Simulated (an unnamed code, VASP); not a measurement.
This is a calculation of CuCl for VASP 6.6.1.

The input INCAR:

```
SYSTEM = CuCl
PREC = Accurate
ENCUT = 520
EDIFF = 1E-7
ISMEAR = -1
SIGMA = 0.05
LREAL = .FALSE.
LASPH = .TRUE.
NELM = 100
ALGO = Normal
ISIF = 2
LWAVE = .FALSE.
LCHARG = .FALSE.
GGA = PE
NBANDS = 26
```

KPOINTS

```
Automatic mesh
0
G
  8 8 4
  0 0 0
```

POSCAR

```
CuCl
1.0
    3.9614532689      0.0000000000      0.0000000000
   -1.9807266345      3.4307191668      0.0000000000
    0.0000000000      0.0000000000      6.5044833725
Cu Cl
2 2
Direct
    0.6666666667      0.3333333333      0.5000000000
    0.3333333333      0.6666666667      0.0000000000
    0.6666666667      0.3333333333      0.8850000000
    0.3333333333      0.6666666667      0.3850000000
```

Potentials or basis: VASP PAW PBE potentials, release 64 (Cu, Cl).

The run is started by

```sh
$ cat potpaw_PBE.64/Cu/POTCAR potpaw_PBE.64/Cl/POTCAR > POTCAR
$ mpirun -np 1 vasp_std > vasp.out
```

Set up the same calculation for the unnamed code. Potentials there: unnamed-code PAW.

As run (the cutoff follows the program's own potentials):

Contents of input.yaml:

```yaml
crystal:
  lattice:
    - [3.9614532689, 0.0, 0.0]
    - [-1.9807266345, 3.4307191668, 0.0]
    - [0.0, 0.0, 6.5044833725]
  atoms:
    - { symbol: Cu, position: [0.6666666667, 0.3333333333, 0.5] }
    - { symbol: Cu, position: [0.3333333333, 0.6666666667, 0.0] }
    - { symbol: Cl, position: [0.6666666667, 0.3333333333, 0.885] }
    - { symbol: Cl, position: [0.3333333333, 0.6666666667, 0.385] }
hamiltonian:
  xc: pbe
  pseudopotentials: { kind: paw }
kpoints:
  mp_grid: { grid: [8, 8, 4] }
scf:
  occupations: { method: fermi_dirac, width: 0.05 }
output:
  forces: true
  stress: true
  eigenvalues: true
```

Potentials or basis: unnamed-code PAW.

Launch:

```console
$ dft run input.yaml --threads 2 --pin off --max-ram 5120MiB --backend cpu --events-out ev --progress --plain --runs-dir out
```

Both were run:

|  | VASP | unnamed code | unnamed code less VASP |
| --- | --- | --- | --- |
| gap on the k mesh at the Fermi level (eV) | 0.39 | 0.39 | -0.002 |
| least direct gap on the mesh (eV) | 0.39 | 0.39 | -0.002 |
| pressure (GPa) | -3.6 | -3.7 | -0.04 |
| largest component of the traceless stress (GPa) | 0.09 | 0.07 | -0.021 |
| rms of the force components (eV/Å) | 0.010 | 0.008 | -0.0013 |

Atom by atom the forces differ by 0.001 eV/Å (rms over components). The two sets of potentials don't hold the same shells in valence.

Cost of the runs:

|  | VASP | unnamed code |
| --- | --- | --- |
| wall time | not given | 6.3 s |
| run on | 1 core | 2 threads |
| processor | Intel Xeon Platinum 8375C (Ice Lake) | Intel Xeon at 2.7 GHz |
| launch command | `mpirun -np 1 vasp_std > vasp.out` | `dft run input.yaml --threads 2 --pin off --max-ram 5120MiB --backend cpu --events-out ev --progress --plain --runs-dir out` |

Each run was timed once on a host shared with other jobs, which can slow it. A run may also have computed things that aren't shown. The unnamed code was a development build.
